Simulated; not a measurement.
# GaP (P6_3mc): a series of runs

One crystal, GaP, is run at these levels: RPBE, BLYP; tasks: band structure, single point, equation of state.

Everything below comes from runs of the program. Logs are shortened: lines on timing, memory, paths and dates and some standing lists are left out, and cuts for length are marked.

## Step 1: The structure

The structure is hexagonal, space group P6_3mc (No. 186). The conventional cell has a = 3.842 Å, b = 3.842 Å, c = 6.333 Å, α = 90.00°, β = 90.00°, γ = 120.00°. Ga (site symmetry 3m) has 4 P at 2.36 to 2.37 Å as nearest neighbours. Around P (site symmetry 3m) lie 4 Ga at 2.36 to 2.37 Å.

Measurements of this composition are mostly on another form, of space group No. 216.

## Step 2: Band structure, RPBE

Input file input.yaml:

```yaml
crystal:
  lattice:
    - [3.8417188846, 0.0, 0.0]
    - [-1.9208594423, 3.3270261483, 0.0]
    - [0.0, 0.0, 6.33293273]
  atoms:
    - { symbol: Ga, position: [0.3333333333, 0.6666666667, 5.449e-05] }
    - { symbol: Ga, position: [0.6666666667, 0.3333333333, 0.50005449] }
    - { symbol: P, position: [0.3333333333, 0.6666666667, 0.37394551] }
    - { symbol: P, position: [0.6666666667, 0.3333333333, 0.87394551] }
hamiltonian:
  xc: rpbe
  pseudopotentials: { kind: paw }
kpoints:
  mp_grid: { grid: [8, 8, 4] }
  band_path:
    path:
      - [[0.0, 0.0, 0.0], [0.5, 0.0, 0.0], [0.3333333333, 0.3333333333, 0.0], [0.0, 0.0, 0.0], [0.0, 0.0, 0.5], [0.5, 0.0, 0.5], [0.3333333333, 0.3333333333, 0.5], [0.0, 0.0, 0.5]]
      - [[0.5, 0.0, 0.5], [0.5, 0.0, 0.0]]
      - [[0.3333333333, 0.3333333333, 0.0], [0.3333333333, 0.3333333333, 0.5]]
    npoints: 14
scf:
  occupations: { method: fermi_dirac, width: 0.05 }
  n_extra_bands: 10
output:
  forces: true
  stress: true
  eigenvalues: true
  fatbands: false
```

Potentials or basis: built-in PAW.

The run is started by

```bash
$ dft run input.yaml --threads 2 --pin off --max-ram 5120MiB --backend cpu --events-out ev --progress --plain --runs-dir out
```

What it wrote:

```text
Warning: RAYON_NUM_THREADS=2 ignored (pool sized by the plan → 2); use --threads N
scf.n_extra_bands = 10 over 18 filled bands (N_el = 36.0): the run solves 28 bands
Engine: dft, x86_64-unknown-linux-gnu
Pseudopotentials: kind: paw
Pseudopotential: Ga, paw, valence charge 13, recommended cutoff 420 eV (normal), Ga.paw
Pseudopotential: P, paw, valence charge 5, recommended cutoff 420 eV (normal), P.paw
Functional definition: RPBE
  parameter kappa = 0.804
  parameter beta = 0.06672455060314922
  exchange = rpbe_x(kappa = kappa, mu = beta*pi^2/3)
  correlation = pbe_c(beta = beta)
Crystal: 4 atoms, lattice volume = 80.944 Å³
Basis set: ecut = 420 eV, 1581 PW (Γ), exchange–correlation on 54×54×90 points (8 copies of the dense FFT grid, shifted against one another)
Bands: 28, of which v1, the nominal top of the filled ones, is band 18 counted from 1 (17 counted from 0)
Symmetry: 12 space group operations
Space group: P63mc (ITA 186), of the structure as read, at distance tolerance 4.3e-5 Å
k-points: 30 of 256 (time reversal used)
Non-local potential: Ga, projectors of the file, l = 0: 2, l = 1: 2, l = 2: 3, l = 3: 1
Non-local potential: P, projectors of the file, l = 0: 2, l = 1: 2, l = 2: 2
PAW form: soft (Blöchl's): semilocal exchange-correlation on the pseudo side does not see the compensation charge
PAW frozen core: Ga, regenerated for the run's functional, and the local potential with it (the file was generated under x = pbe(κ = 0.804, μ = 0.2195149727645171), c = pbe(β = 0.06672455060314922))
PAW frozen core: P, regenerated for the run's functional, and the local potential with it (the file was generated under x = pbe(κ = 0.804, μ = 0.2195149727645171), c = pbe(β = 0.06672455060314922))
PAW one-centre angular grid: Ga, 590 points (default); XC on 64 Gauss nodes
PAW one-centre angular grid: P, 110 points (default); XC on 64 Gauss nodes
Initial density: superposition of atomic densities (neutral atoms: chi_scale 0, normalization atom), corrected by the library's trained network
Initial wavefunctions: pseudopotential atomic-orbital guess
Functional: x = rpbe, c = pbe(β = 0.06672455060314922)
SCF iter   1: F=—  HF=-9096.710110 eV  |F-HF|=—  |Δ(HF+E_count)|=         —  Δρ=3.76e-3  dr2=4.68e-3  ethr=1.77e-3  ⟨swp⟩=6.5  Hψ=4381  notcnv=0  defer=17
preconditioner: auto → Resta (q_TF=auto, 2.384 Å⁻¹)  ε∞=3.3  [insulator: Δε(μ)=1.456 eV  Ē_g=16.422 eV  σ=0.050 eV  W_gap=1.00  n_scr=22 (ndim 8)  ℏωp=24.8 eV  f_vac=0.022  D(μ)=0.00/eV (n_scr^D=0)  ε∞_Penn≈3.3]
SCF iter   2: F=—  HF=-9096.707625 eV  |F-HF|=—  |Δ(HF+E_count)|=   2.48e-3  Δρ=1.44e-3  dr2=1.50e-3  ethr=1.30e-5  ⟨swp⟩=2.0  Hψ=1787  notcnv=0  defer=89
SCF iter   3: F=—  HF=-9096.706830 eV  |F-HF|=—  |Δ(HF+E_count)|=   7.95e-4  Δρ=8.04e-4  dr2=4.24e-4  ethr=4.16e-6  ⟨swp⟩=2.0  Hψ=1085  notcnv=0  defer=89
SCF iter   4: F=—  HF=-9096.706915 eV  |F-HF|=—  |Δ(HF+E_count)|=   8.51e-5  Δρ=3.08e-4  dr2=3.81e-5  ethr=1.18e-6  ⟨swp⟩=2.0  Hψ=1274  notcnv=0  defer=89
SCF iter   5: F=—  HF=-9096.706912 eV  |F-HF|=—  |Δ(HF+E_count)|=   3.39e-6  Δρ=1.20e-4  dr2=7.22e-6  ethr=1.06e-7  ⟨swp⟩=2.0  Hψ=1238  notcnv=0  defer=89
SCF iter   6: F=—  HF=-9096.706916 eV  |F-HF|=—  |Δ(HF+E_count)|=   4.29e-6  Δρ=2.98e-5  dr2=5.38e-7  ethr=2.00e-8  ⟨swp⟩=2.0  Hψ=1272  notcnv=0  defer=89
SCF iter   7: F=-9096.706917 eV  HF=-9096.706917 eV  |F-HF|=1.27e-8  |Δ(HF+E_count)|=   4.41e-7  Δρ=1.09e-5  dr2=3.94e-8  ethr=2.78e-10  ⟨swp⟩=10.4  Hψ=4489  notcnv=0
SCF 1 converged in 7 iterations: F = -9096.706917 eV  dr2 = 3.94e-8
NSCF: frozen V_eff on 129 k-points
SCF converged after 7 iterations
Free energy (F): -9096.706917 eV
Harris-Foulkes:  -9096.706917 eV  (|F-HF|=1.27e-8)
Internal energy: -9096.706917 eV  (E = F + TS)
E sigma→0 (E₀):  -9096.706917 eV
Fermi energy:    8.024009 eV
--- Per-component energies (eV) ---
  E_band       = -112.113998
  E_kinetic    = 372.520271
  E_local      = -4404.446220  (includes V_loc(G=0)·N_el)
  E_nonlocal   = 916.208589
  E_hartree    = 2038.282263
  E_xc         = -261.832318
  E_vxc        = -237.610319  (∫ρ·V_xc dr)
  E_paw        = -5134.193704  (= ΣΔE_a)
  E_vpaw       = -835.364721  (= ΣTr[D̂ρ^β])
  E_aug_tail   = -0.000200  (compensation charges beyond the density's cutoff)
  E_ewald      = -2622.936358
  E_core_change = -0.309240  (= ΣΔE_core)
  E_smearing   = -0.000000  (= −TS)
  E_closure    = 0.000000  (closes the sum)
  Σ components = -9096.706917   (vs F -9096.706917, Δ=0.00e0)
--- Forces (eV/Å), atoms counted from 1 ---
  atom   1  Ga     0.00000000    -0.00000000     0.00504404
  atom   2  Ga     0.00000000     0.00000000     0.00504404
  atom   3  P      0.00000000    -0.00000000    -0.00504851
  atom   4  P      0.00000000     0.00000000    -0.00504851
  max |Σ_I F_I| component: 8.95e-6 eV/Å
--- Stress (GPa, compression-positive) ---
        4.645745       0.000000       0.000000
        0.000000       4.645745       0.000000
        0.000000       0.000000       4.558269
  P = ⅓ Tr σ = 4.6166 GPa (46.166 kbar)
--- Band table (eV; the first three rows and the last of 30) ---
  k-point 0: bands = ["-7.4083", "-7.3245", "-7.3202", "-7.3202", "-7.3056", "-7.3056", "-7.2346", "-7.2346", "-7.2144", "-7.2144", "-5.2950", "-3.2490", "0.5763", "6.0446", "6.0446", "7.1024", "7.2822", "7.2822", "8.7432", "9.2544", "10.9736", "10.9736", "11.3505", "12.8198", "12.8198", "15.1909", "15.1909", "15.9226"]
  k-point 1: bands = ["-7.3968", "-7.3379", "-7.3185", "-7.3185", "-7.3082", "-7.3082", "-7.2312", "-7.2312", "-7.2169", "-7.2169", "-5.0948", "-3.7333", "1.4301", "5.5108", "6.1910", "6.1910", "7.0530", "7.0530", "8.9439", "10.0875", "11.1832", "11.1832", "11.5906", "12.4338", "12.4338", "15.7440", "15.7680", "15.7680"]
  k-point 2: bands = ["-7.3682", "-7.3682", "-7.3139", "-7.3139", "-7.3139", "-7.3139", "-7.2236", "-7.2236", "-7.2236", "-7.2236", "-4.5265", "-4.5265", "3.2978", "3.2978", "6.5831", "6.5831", "6.5831", "6.5831", "9.5142", "9.5142", "11.7332", "11.7332", "11.7332", "11.7332", "13.6304", "13.6304", "16.9537", "16.9537"]
  k-point 29: bands = ["-7.4203", "-7.4203", "-7.2852", "-7.2852", "-7.2819", "-7.2819", "-7.2315", "-7.2315", "-7.2225", "-7.2225", "-2.5796", "-2.5796", "0.6525", "0.6525", "3.5394", "3.5394", "5.5043", "5.5043", "9.8053", "9.8053", "12.2550", "12.2550", "13.0331", "13.0331", "15.3663", "15.3663", "16.4246", "16.4246"]
```

Wall time 2.7 s (2 threads of AMD EPYC 9B45 (Zen 5), shared host); peak memory 0.46 GiB.

Results:

* Free energy: -9096.7069 eV
* Pressure: 4.6 GPa
* Largest force: 0.005 eV/Å
* Band gap on the k mesh: 1.46 eV, direct
* Band gap along the path: 1.46 eV, direct

Forces on the atoms (eV/Å):
```
Ga   0.000  0.000  0.005
Ga   0.000  0.000  0.005
P    0.000  0.000 -0.005
P    0.000  0.000 -0.005
```

Levels at the corners of the path, in eV from the valence-band top:
```
point  band 16  band 17  band 18  band 19  band 20  band 21
    Γ    -0.18     0.00     0.00     1.46     1.97     3.69
    M    -2.74    -2.44    -1.20     1.62     2.95     3.88
    K    -3.10    -3.10    -2.86     2.33     5.02     5.02
    Γ    -0.18     0.00     0.00     1.46     1.97     3.69
    A    -0.70    -0.70    -0.70     2.23     2.23     4.45
    L    -2.17    -2.10    -2.10     1.79     1.79     3.10
    H    -3.93    -1.74    -1.74     2.55     2.55     4.91
    A    -0.70    -0.70    -0.70     2.23     2.23     4.45
    L    -2.17    -2.10    -2.10     1.79     1.79     3.10
    M    -2.74    -2.44    -1.20     1.62     2.95     3.88
    K    -3.10    -3.10    -2.86     2.33     5.02     5.02
    H    -3.93    -1.74    -1.74     2.55     2.55     4.91
```

Caveat: the PAW data sets come from PBE, with cores solved anew for the run's functional, which leaves a small shift of forces and pressure. As with any semilocal functional, this RPBE gap is likely too small.

## Step 3: Single point, BLYP, 19.02 Å³/atom (volume scaled by 0.94)

Input file input.yaml:

```yaml
crystal:
  lattice:
    - [3.7632944529, 0.0, 0.0]
    - [-1.8816472265, 3.2591085982, 0.0]
    - [0.0, 0.0, 6.2036529297]
  atoms:
    - { symbol: Ga, position: [0.3333333333, 0.6666666667, 5.449e-05] }
    - { symbol: Ga, position: [0.6666666667, 0.3333333333, 0.50005449] }
    - { symbol: P, position: [0.3333333333, 0.6666666667, 0.37394551] }
    - { symbol: P, position: [0.6666666667, 0.3333333333, 0.87394551] }
hamiltonian:
  xc: blyp
  pseudopotentials: { kind: paw }
kpoints:
  mp_grid: { grid: [8, 8, 4] }
scf:
  occupations: { method: fermi_dirac, width: 0.05 }
output:
  forces: true
  stress: true
  eigenvalues: true
  write_density: true
  write_potential: true
  elf: true
  volumetric_format: npy
```

Potentials or basis: built-in PAW.

The run is started by

```bash
$ dft run input.yaml --threads 2 --pin off --max-ram 5120MiB --backend cpu --events-out ev --progress --plain --runs-dir out
```

Run time: 1 s. Hardware: 2 threads of AMD EPYC 9B45 (Zen 5), shared host; peak memory 0.39 GiB.

The run converged. Its results:

| Property | Result |
| --- | --- |
| Free energy | -9106.5254 eV |
| Pressure | 12.8 GPa |
| Largest force | 0.033 eV/Å |
| Band gap on the k mesh | 1.55 eV, direct |

Caveat: the PAW data sets come from PBE, with cores solved anew for the run's functional, which leaves a small shift of forces and pressure.

## Step 4: Single point, BLYP, 19.43 Å³/atom (volume scaled by 0.96)

input.yaml, as its differences from that of step 3:

```diff
@@ -2,5 +2,5 @@
   lattice:
-    - [3.7632944529, 0.0, 0.0]
-    - [-1.8816472265, 3.2591085982, 0.0]
-    - [0.0, 0.0, 6.2036529297]
+    - [3.7897973998, 0.0, 0.0]
+    - [-1.8948986999, 3.2820608234, 0.0]
+    - [0.0, 0.0, 6.2473420659]
   atoms:
@@ -21,5 +21 @@
   eigenvalues: true
-  write_density: true
-  write_potential: true
-  elf: true
-  volumetric_format: npy
```

The run is started by

```bash
$ dft run input.yaml --threads 2 --pin off --max-ram 5120MiB --backend cpu --events-out ev --progress --plain --runs-dir out
```

It took 0.81 s on 2 threads of AMD EPYC 9B45 (Zen 5), shared host; peak memory 0.38 GiB.

Results (log left out):

* Free energy: -9106.6425 eV
* Pressure: 10.4 GPa
* Largest force: 0.025 eV/Å
* Band gap on the k mesh: 1.49 eV, direct

Caveat: the PAW data sets come from PBE, with cores solved anew for the run's functional, which leaves a small shift of forces and pressure.

## Step 5: Single point, BLYP, 19.83 Å³/atom (volume scaled by 0.98)

input.yaml, as its differences from that of step 4:

```diff
@@ -2,5 +2,5 @@
   lattice:
-    - [3.7897973998, 0.0, 0.0]
-    - [-1.8948986999, 3.2820608234, 0.0]
-    - [0.0, 0.0, 6.2473420659]
+    - [3.8159347595, 0.0, 0.0]
+    - [-1.9079673797, 3.3046964409, 0.0]
+    - [0.0, 0.0, 6.2904285451]
   atoms:
```

The run is started by

```bash
$ dft run input.yaml --threads 2 --pin off --max-ram 5120MiB --backend cpu --events-out ev --progress --plain --runs-dir out
```

It took 0.83 s on 2 threads of AMD EPYC 9B45 (Zen 5), shared host; peak memory 0.38 GiB.

The run converged. Its results:

```
Free energy            : -9106.7366 eV
Pressure               : 8.2 GPa
Largest force          : 0.017 eV/Å
Band gap on the k mesh : 1.43 eV, direct
```

Caveat: the PAW data sets come from PBE, with cores solved anew for the run's functional, which leaves a small shift of forces and pressure.

## Step 6: Single point, BLYP, 20.24 Å³/atom

input.yaml, as its differences from that of step 5:

```diff
@@ -2,5 +2,5 @@
   lattice:
-    - [3.8159347595, 0.0, 0.0]
-    - [-1.9079673797, 3.3046964409, 0.0]
-    - [0.0, 0.0, 6.2904285451]
+    - [3.8417188846, 0.0, 0.0]
+    - [-1.9208594423, 3.3270261483, 0.0]
+    - [0.0, 0.0, 6.33293273]
   atoms:
```

Potentials or basis: built-in PAW.

The run is started by

```bash
$ dft run input.yaml --threads 2 --pin off --max-ram 5120MiB --backend cpu --events-out ev --progress --plain --runs-dir out
```

It took 0.85 s on 2 threads of AMD EPYC 9B45 (Zen 5), shared host; peak memory 0.38 GiB.

Results (log left out):

```
Free energy            : -9106.8099 eV
Pressure               : 6.3 GPa
Largest force          : 0.010 eV/Å
Band gap on the k mesh : 1.38 eV, direct
```

Caveat: the PAW data sets come from PBE, with cores solved anew for the run's functional, which leaves a small shift of forces and pressure.

## Step 7: Single point, BLYP, 20.64 Å³/atom (volume scaled by 1.02)

input.yaml, as its differences from that of step 6:

```diff
@@ -2,5 +2,5 @@
   lattice:
-    - [3.8417188846, 0.0, 0.0]
-    - [-1.9208594423, 3.3270261483, 0.0]
-    - [0.0, 0.0, 6.33293273]
+    - [3.867161473, 0.0, 0.0]
+    - [-1.9335807365, 3.3490600762, 0.0]
+    - [0.0, 0.0, 6.3748739041]
   atoms:
```

The run is started by

```bash
$ dft run input.yaml --threads 2 --pin off --max-ram 5120MiB --backend cpu --events-out ev --progress --plain --runs-dir out
```

Run time: 0.85 s. Hardware: 2 threads of AMD EPYC 9B45 (Zen 5), shared host; peak memory 0.38 GiB.

Results (log left out):

```
Free energy            : -9106.8644 eV
Pressure               : 4.5 GPa
Largest force          : 0.003 eV/Å
Band gap on the k mesh : 1.33 eV, direct
```

Caveat: the PAW data sets come from PBE, with cores solved anew for the run's functional, which leaves a small shift of forces and pressure.

## Step 8: Single point, BLYP, 21.05 Å³/atom (volume scaled by 1.04)

input.yaml, as its differences from that of step 7:

```diff
@@ -2,5 +2,5 @@
   lattice:
-    - [3.867161473, 0.0, 0.0]
-    - [-1.9335807365, 3.3490600762, 0.0]
-    - [0.0, 0.0, 6.3748739041]
+    - [3.8922736148, 0.0, 0.0]
+    - [-1.9461368074, 3.3708078289, 0.0]
+    - [0.0, 0.0, 6.4162703492]
   atoms:
```

The run is started by

```bash
$ dft run input.yaml --threads 2 --pin off --max-ram 5120MiB --backend cpu --events-out ev --progress --plain --runs-dir out
```

Wall time 0.86 s (2 threads of AMD EPYC 9B45 (Zen 5), shared host); peak memory 0.38 GiB.

It converged, with:

```yaml
Free_energy: -9106.9022 eV
Pressure: 3.0 GPa
Band_gap_on_the_k_mesh: 1.28 eV, direct
```

Caveat: the PAW data sets come from PBE, with cores solved anew for the run's functional, which leaves a small shift of forces and pressure.

## Step 9: Single point, BLYP, 21.45 Å³/atom (volume scaled by 1.06)

input.yaml, as its differences from that of step 8:

```diff
@@ -2,5 +2,5 @@
   lattice:
-    - [3.8922736148, 0.0, 0.0]
-    - [-1.9461368074, 3.3708078289, 0.0]
-    - [0.0, 0.0, 6.4162703492]
+    - [3.9170658349, 0.0, 0.0]
+    - [-1.9585329174, 3.3922785213, 0.0]
+    - [0.0, 0.0, 6.457139415]
   atoms:
@@ -21 +21,5 @@
   eigenvalues: true
+  write_density: true
+  write_potential: true
+  elf: true
+  volumetric_format: npy
```

Potentials or basis: built-in PAW.

The run is started by

```bash
$ dft run input.yaml --threads 2 --pin off --max-ram 5120MiB --backend cpu --events-out ev --progress --plain --runs-dir out
```

It took 1.1 s on 2 threads of AMD EPYC 9B45 (Zen 5), shared host; peak memory 0.4 GiB.

The run converged. Its results:

```yaml
Free_energy: -9106.9247 eV
Pressure: 1.5 GPa
Largest_force: 0.008 eV/Å
Band_gap_on_the_k_mesh: 1.22 eV, direct
```

Caveat: the PAW data sets come from PBE, with cores solved anew for the run's functional, which leaves a small shift of forces and pressure.

## Step 10: Equation of state, BLYP

Potentials or basis: built-in PAW.

This step only gathers the single runs of the series.

What came out:

| Quantity | Value |
| --- | --- |
| Equilibrium volume | 21.94 Å³/atom (rough: see the caveat) |
| Bulk modulus at fixed shape and positions | 65 GPa (rough) |

Energy against volume, from the lowest point:
```csv
volume (Å³/atom),energy (meV/atom)
19.022,99.82
19.427,70.55
19.831,47.04
20.236,28.72
20.641,15.07
21.046,5.64
21.450,0.00
```

Caveat: the potentials were made for another functional, which shifts forces and pressure; the minimum lies near or beyond the end of the volumes run; the cell was scaled at fixed shape and fractional positions, which overstates the stiffness of a crystal with free parameters, most of all of layers and chains.
